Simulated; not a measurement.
# ZrSiO4 (Zircon) (I4_1/amd): a series of runs

The runs below take ZrSiO4 (Zircon) through single point, with PBE.

All numbers are computed with an electronic-structure code; they aren't measurements. Logs are shortened: lines on timing, memory, paths and dates and some standing lists are left out, and cuts for length are marked.

## 1. The structure

Symmetry: I4_1/amd, No. 141, tetragonal system. Conventional cell: a = 6.607 Å, b = 6.607 Å, c = 5.982 Å, α = 90.00°, β = 90.00°, γ = 90.00°. Around Zr (site symmetry -4m2) lie 8 O at 2.13 to 2.27 Å. Around Si (site symmetry -4m2) lie 4 O at 1.62 Å. O (site symmetry m) is surrounded by 1 Si at 1.62 Å.

## 2. Single point, PBE, 10.23 Å³/atom (volume scaled by 0.94)

Contents of input.yaml:

```yaml
crystal:
  lattice:
    - [-3.2360627101, 3.2360627101, 2.9299420512]
    - [3.2360627101, -3.2360627101, 2.9299420512]
    - [3.2360627101, 3.2360627101, -2.9299420512]
  atoms:
    - { symbol: Zr, position: [0.0, 0.0, 0.0] }
    - { symbol: Zr, position: [0.75, 0.25, 0.5] }
    - { symbol: Si, position: [0.5, 0.5, 0.0] }
    - { symbol: Si, position: [0.25, 0.75, 0.5] }
    - { symbol: O, position: [0.6797, 0.4958, 0.8161] }
    - { symbol: O, position: [0.2458, 0.9297, 0.3161] }
    - { symbol: O, position: [0.6797, 0.8636, 0.1839] }
    - { symbol: O, position: [0.6136, 0.9297, 0.6839] }
    - { symbol: O, position: [0.0703, 0.3864, 0.3161] }
    - { symbol: O, position: [0.5042, 0.3203, 0.1839] }
    - { symbol: O, position: [0.0703, 0.7542, 0.6839] }
    - { symbol: O, position: [0.1364, 0.3203, 0.8161] }
kpoints:
  mp_grid: { grid: [6, 6, 6] }
scf:
  occupations: { method: fermi_dirac, width: 0.05 }
hamiltonian:
  xc: pbe
  pseudopotentials: { kind: all_electron, lapw: { basis_error: 0.001 } }
output:
  forces: true
  stress: true
  eigenvalues: true
```

Potentials or basis: all-electron LAPW, scalar-relativistic.

Command:

```sh
$ dft run input.yaml --threads 8 --pin off --max-ram 24576MiB --backend cpu --events-out ev --progress --plain --runs-dir out
```

Output:

```text
Warning: RAYON_NUM_THREADS=8 ignored (pool sized by the plan → 8); use --threads N
LAPW: plane waves up to 12.251 Å⁻¹, error target 1.0e-3 eV per atom; small_component_spin mean_spin; O in spheres of 0.765 Å, 8 of its electrons in bands, Dirac shells []; Si in spheres of 0.824 Å, 12 of its electrons in bands, Dirac shells []; Zr in spheres of 0.906 Å, 30 of its electrons in bands, Dirac shells [] (how accurate: hamiltonian.pseudopotentials.lapw.basis_error, Limitations)
Engine: dft, x86_64-unknown-linux-gnu
Pseudopotentials: kind: all_electron
Pseudopotential: Zr, LAPW, valence charge 30, lapw/all_electron/scalar/gaussian/Zr, Koelling and Harmon's equation, gaussian nucleus
Pseudopotential: Si, LAPW, valence charge 12, lapw/all_electron/scalar/gaussian/Si, Koelling and Harmon's equation, gaussian nucleus
Pseudopotential: O, LAPW, valence charge 8, lapw/all_electron/scalar/gaussian/O, Koelling and Harmon's equation, gaussian nucleus
Functional definition: PBE
  parameter kappa = 0.804
  parameter beta = 0.06672455060314922
[... 44 lines left out ...]
--- Forces (eV/Å), atoms counted from 1 ---
  atom   1  Zr     0.00000000    -0.00000000     0.00000000
  atom   2  Zr     0.00000000     0.00000000     0.00000000
  atom   3  Si     0.00000000     0.00000000     0.00000000
  atom   4  Si    -0.00000000     0.00000000     0.00000000
  atom   5  O     -0.84019454     0.00000000     0.42535849
  atom   6  O     -0.00000000    -0.84019454     0.42535849
  atom   7  O      0.84019454     0.00000000     0.42535849
  atom   8  O      0.00000000     0.84019454     0.42535849
  atom   9  O     -0.84019454     0.00000000    -0.42535849
  atom  10  O      0.00000000     0.84019454    -0.42535849
  atom  11  O      0.84019454     0.00000000    -0.42535849
  atom  12  O     -0.00000000    -0.84019454    -0.42535849
  max |Σ_I F_I| component: 1.14e-16 eV/Å
--- Stress (GPa, compression-positive) ---
       23.252599       0.000000       0.000000
        0.000000      23.252599       0.000000
        0.000000       0.000000      26.617144
  P = ⅓ Tr σ = 24.3741 GPa (243.741 kbar)
--- Band table (eV; the first three rows and the last of 30) ---
  k-point 0: bands = ["-493.5259", "-493.5259", "-493.5259", "-493.5259", "-493.5259", "-493.5259", "-493.5259", "-493.5259", "-387.1804", "-387.1804", "-300.0618", "-300.0618", "-300.0611", "-300.0611", "-300.0611", "-300.0611", "-157.2364", "-157.2364", "-157.2325", "-157.2325", "-157.2325", "-157.2325", "-157.2323", "-157.2323", "-157.2271", "-157.2271", "-121.7772", "-121.7772", "-77.8317", "-77.8317", "-77.8316", "-77.8316", "-77.8185", "-77.8185", "-37.1466", "-37.1066", "-15.5985", "-15.5985", "-15.4417", "-15.3716", "-15.2150", "-15.2150", "-9.3044", "-8.3484", "-7.3510", "-7.0782", "-6.7657", "-6.7657", "-6.4684", "-6.4684", "2.4819", "4.0638", "4.2068", "4.5133", "4.5133", "5.3068", "5.6540", "5.7773", "6.8440", "6.9089", "6.9181", "6.9181", "7.5928", "7.5928", "8.3731", "8.3731", "9.1508", "9.1508", "9.1812", "9.4164", "9.4290", "9.5405", "9.5405", "10.0358", "15.3761", "15.7397", "15.9141", "15.9141", "16.8645", "17.0140", "17.1495", "17.2297", "17.2297", "17.8280", "19.1704", "20.1061", "20.1061", "20.6133", "21.3696"]
  k-point 1: bands = ["-493.5259", "-493.5259", "-493.5259", "-493.5259", "-493.5259", "-493.5259", "-493.5259", "-493.5259", "-387.1804", "-387.1804", "-300.0618", "-300.0618", "-300.0611", "-300.0611", "-300.0611", "-300.0611", "-157.2364", "-157.2364", "-157.2325", "-157.2325", "-157.2325", "-157.2325", "-157.2323", "-157.2323", "-157.2271", "-157.2271", "-121.7772", "-121.7772", "-77.8317", "-77.8317", "-77.8316", "-77.8316", "-77.8185", "-77.8185", "-37.1439", "-37.1092", "-15.6138", "-15.5775", "-15.4215", "-15.3955", "-15.2468", "-15.1947", "-9.1859", "-8.3417", "-7.2954", "-7.0651", "-6.8332", "-6.7945", "-6.5945", "-6.5297", "2.7115", "4.2527", "4.3499", "4.4997", "4.5036", "5.5911", "5.8515", "5.9567", "6.2378", "6.4364", "7.0096", "7.3656", "7.4490", "7.4809", "8.3291", "8.4542", "9.0910", "9.1191", "9.1352", "9.2236", "9.2609", "9.3665", "9.4667", "9.9098", "15.2916", "15.5417", "15.8950", "15.8973", "16.9827", "17.0100", "17.1058", "17.3959", "17.4722", "18.2415", "19.4119", "20.1668", "20.1702", "20.1947", "21.6703"]
  k-point 2: bands = ["-493.5259", "-493.5259", "-493.5259", "-493.5259", "-493.5259", "-493.5259", "-493.5259", "-493.5259", "-387.1804", "-387.1804", "-300.0618", "-300.0618", "-300.0611", "-300.0611", "-300.0611", "-300.0611", "-157.2364", "-157.2364", "-157.2325", "-157.2325", "-157.2325", "-157.2325", "-157.2323", "-157.2323", "-157.2271", "-157.2271", "-121.7772", "-121.7772", "-77.8316", "-77.8316", "-77.8316", "-77.8316", "-77.8185", "-77.8185", "-37.1366", "-37.1166", "-15.6177", "-15.5175", "-15.5093", "-15.3282", "-15.3077", "-15.1888", "-8.8808", "-8.3655", "-7.1425", "-7.0255", "-6.9746", "-6.8675", "-6.8648", "-6.6945", "3.3120", "4.4429", "4.6409", "4.6801", "4.7611", "5.6285", "5.7722", "6.0169", "6.2906", "6.3311", "6.7888", "6.9940", "7.4179", "7.8731", "7.9425", "8.6283", "8.6782", "8.7346", "8.9404", "9.0469", "9.0916", "9.2262", "9.3700", "9.6145", "15.1746", "15.2449", "15.9710", "15.9788", "16.6623", "16.6792", "17.4798", "17.7194", "18.4028", "18.8502", "19.6002", "20.0918", "20.1479", "20.3996", "22.4119"]
  k-point 29: bands = ["-493.5259", "-493.5259", "-493.5259", "-493.5259", "-493.5259", "-493.5259", "-493.5259", "-493.5259", "-387.1804", "-387.1804", "-300.0618", "-300.0618", "-300.0611", "-300.0611", "-300.0611", "-300.0611", "-157.2363", "-157.2363", "-157.2325", "-157.2325", "-157.2325", "-157.2325", "-157.2323", "-157.2323", "-157.2271", "-157.2271", "-121.7772", "-121.7772", "-77.8317", "-77.8317", "-77.8316", "-77.8316", "-77.8185", "-77.8185", "-37.1265", "-37.1265", "-15.6286", "-15.6286", "-15.4115", "-15.4115", "-15.1914", "-15.1914", "-8.7930", "-8.7930", "-7.2647", "-7.2647", "-6.6566", "-6.6566", "-6.5872", "-6.5872", "3.0511", "3.0511", "4.9656", "4.9656", "5.0238", "5.0238", "6.2298", "6.2298", "6.8903", "6.8903", "7.1092", "7.1092", "8.0856", "8.0856", "8.1409", "8.1409", "8.4368", "8.4368", "8.5616", "8.5616", "8.8469", "8.8469", "9.3450", "9.3450", "15.9415", "15.9415", "16.3972", "16.3972", "16.5105", "16.5105", "17.2099", "17.2099", "18.3304", "18.3304", "19.9345", "19.9345", "20.4714", "20.4714", "22.0589"]
```

Run time: 87 s. Hardware: 8 threads of Intel Xeon at 2.50GHz (Skylake/Cascade Lake), shared host; peak memory 2.2 GiB.

What came out:

```yaml
Free_energy: -228042.6511 eV
Pressure: 24.4 GPa
Largest_force: 0.942 eV/Å
Band_gap_on_the_k_mesh: 5.06 eV, indirect (least direct gap 5.34 eV)
```

## 3. Single point, PBE, 10.45 Å³/atom (volume scaled by 0.96)

Edit input.yaml of step 2 so:

```diff
@@ -2,5 +2,5 @@
   lattice:
-    - [-3.2360627101, 3.2360627101, 2.9299420512]
-    - [3.2360627101, -3.2360627101, 2.9299420512]
-    - [3.2360627101, 3.2360627101, -2.9299420512]
+    - [-3.258852635, 3.258852635, 2.9505761257]
+    - [3.258852635, -3.258852635, 2.9505761257]
+    - [3.258852635, 3.258852635, -2.9505761257]
   atoms:
```

Potentials or basis: all-electron LAPW, scalar-relativistic.

Command:

```sh
$ dft run input.yaml --threads 8 --pin off --max-ram 24576MiB --backend cpu --events-out ev --progress --plain --runs-dir out
```

Wall time 81 s (8 threads of Intel Xeon at 2.50GHz (Skylake/Cascade Lake), shared host); peak memory 2.2 GiB.

Results (log left out):

```yaml
Free_energy: -228042.9943 eV
Pressure: 17.9 GPa
Largest_force: 0.722 eV/Å
Band_gap_on_the_k_mesh: 4.95 eV, indirect (least direct gap 5.21 eV)
```

## 4. Single point, PBE, 10.66 Å³/atom (volume scaled by 0.98)

Edit input.yaml of step 3 so:

```diff
@@ -2,5 +2,5 @@
   lattice:
-    - [-3.258852635, 3.258852635, 2.9505761257]
-    - [3.258852635, -3.258852635, 2.9505761257]
-    - [3.258852635, 3.258852635, -2.9505761257]
+    - [-3.281328191, 3.281328191, 2.9709255696]
+    - [3.281328191, -3.281328191, 2.9709255696]
+    - [3.281328191, 3.281328191, -2.9709255696]
   atoms:
```

Command:

```sh
$ dft run input.yaml --threads 8 --pin off --max-ram 24576MiB --backend cpu --events-out ev --progress --plain --runs-dir out
```

It took 70 s on 8 threads of Intel Xeon at 2.50GHz (Skylake/Cascade Lake), shared host; peak memory 2.2 GiB.

The run converged. Its results:

```
Free energy            : -228043.2366 eV
Pressure               : 12.0 GPa
Largest force          : 0.517 eV/Å
Band gap on the k mesh : 4.84 eV, indirect (least direct gap 5.09 eV)
```

## 5. Single point, PBE, 10.88 Å³/atom

Edit input.yaml of step 4 so:

```diff
@@ -2,5 +2,5 @@
   lattice:
-    - [-3.281328191, 3.281328191, 2.9709255696]
-    - [3.281328191, -3.281328191, 2.9709255696]
-    - [3.281328191, 3.281328191, -2.9709255696]
+    - [-3.3035, 3.3035, 2.991]
+    - [3.3035, -3.3035, 2.991]
+    - [3.3035, 3.3035, -2.991]
   atoms:
```

Command:

```sh
$ dft run input.yaml --threads 8 --pin off --max-ram 24576MiB --backend cpu --events-out ev --progress --plain --runs-dir out
```

Run time: 70 s. Hardware: 8 threads of Intel Xeon at 2.50GHz (Skylake/Cascade Lake), shared host; peak memory 2.2 GiB.

It converged, with:

- Free energy: -228043.3876 eV
- Pressure: 6.7 GPa
- Largest force: 0.325 eV/Å
- Band gap on the k mesh: 4.74 eV, indirect (least direct gap 4.97 eV)

## 6. Single point, PBE, 11.10 Å³/atom (volume scaled by 1.02)

Edit input.yaml of step 5 so:

```diff
@@ -2,5 +2,5 @@
   lattice:
-    - [-3.3035, 3.3035, 2.991]
-    - [3.3035, -3.3035, 2.991]
-    - [3.3035, 3.3035, -2.991]
+    - [-3.325378121, 3.325378121, 3.0108085243]
+    - [3.325378121, -3.325378121, 3.0108085243]
+    - [3.325378121, 3.325378121, -3.0108085243]
   atoms:
```

Potentials or basis: all-electron LAPW, scalar-relativistic.

Command:

```sh
$ dft run input.yaml --threads 8 --pin off --max-ram 24576MiB --backend cpu --events-out ev --progress --plain --runs-dir out
```

Run time: 72 s. Hardware: 8 threads of Intel Xeon at 2.50GHz (Skylake/Cascade Lake), shared host; peak memory 2.2 GiB.

Results (log left out):

* Free energy: -228043.4562 eV
* Pressure: 1.9 GPa
* Largest force: 0.147 eV/Å
* Band gap on the k mesh: 4.64 eV, indirect (least direct gap 4.86 eV)

## 7. Single point, PBE, 11.32 Å³/atom (volume scaled by 1.04)

Edit input.yaml of step 6 so:

```diff
@@ -2,5 +2,5 @@
   lattice:
-    - [-3.325378121, 3.325378121, 3.0108085243]
-    - [3.325378121, -3.325378121, 3.0108085243]
-    - [3.325378121, 3.325378121, -3.0108085243]
+    - [-3.3469720905, 3.3469720905, 3.0303597768]
+    - [3.3469720905, -3.3469720905, 3.0303597768]
+    - [3.3469720905, 3.3469720905, -3.0303597768]
   atoms:
```

Command:

```sh
$ dft run input.yaml --threads 8 --pin off --max-ram 24576MiB --backend cpu --events-out ev --progress --plain --runs-dir out
```

It took 70 s on 8 threads of Intel Xeon at 2.50GHz (Skylake/Cascade Lake), shared host; peak memory 2.2 GiB.

It converged, with:

| Quantity | Value |
| --- | --- |
| Free energy | -228043.4503 eV |
| Pressure | -2.5 GPa |
| Largest force | 0.046 eV/Å |
| Band gap on the k mesh | 4.54 eV, indirect (least direct gap 4.74 eV) |

## 8. Single point, PBE, 11.53 Å³/atom (volume scaled by 1.06)

Edit input.yaml of step 7 so:

```diff
@@ -2,5 +2,5 @@
   lattice:
-    - [-3.3469720905, 3.3469720905, 3.0303597768]
-    - [3.3469720905, -3.3469720905, 3.0303597768]
-    - [3.3469720905, 3.3469720905, -3.0303597768]
+    - [-3.3682909589, 3.3682909589, 3.0496619519]
+    - [3.3682909589, -3.3682909589, 3.0496619519]
+    - [3.3682909589, 3.3682909589, -3.0496619519]
   atoms:
```

Command:

```sh
$ dft run input.yaml --threads 8 --pin off --max-ram 24576MiB --backend cpu --events-out ev --progress --plain --runs-dir out
```

Run time: 69 s. Hardware: 8 threads of Intel Xeon at 2.50GHz (Skylake/Cascade Lake), shared host; peak memory 2.2 GiB.

It converged, with:

- Free energy: -228043.3772 eV
- Pressure: -6.4 GPa
- Largest force: 0.188 eV/Å
- Band gap on the k mesh: 4.44 eV, indirect (least direct gap 4.63 eV)
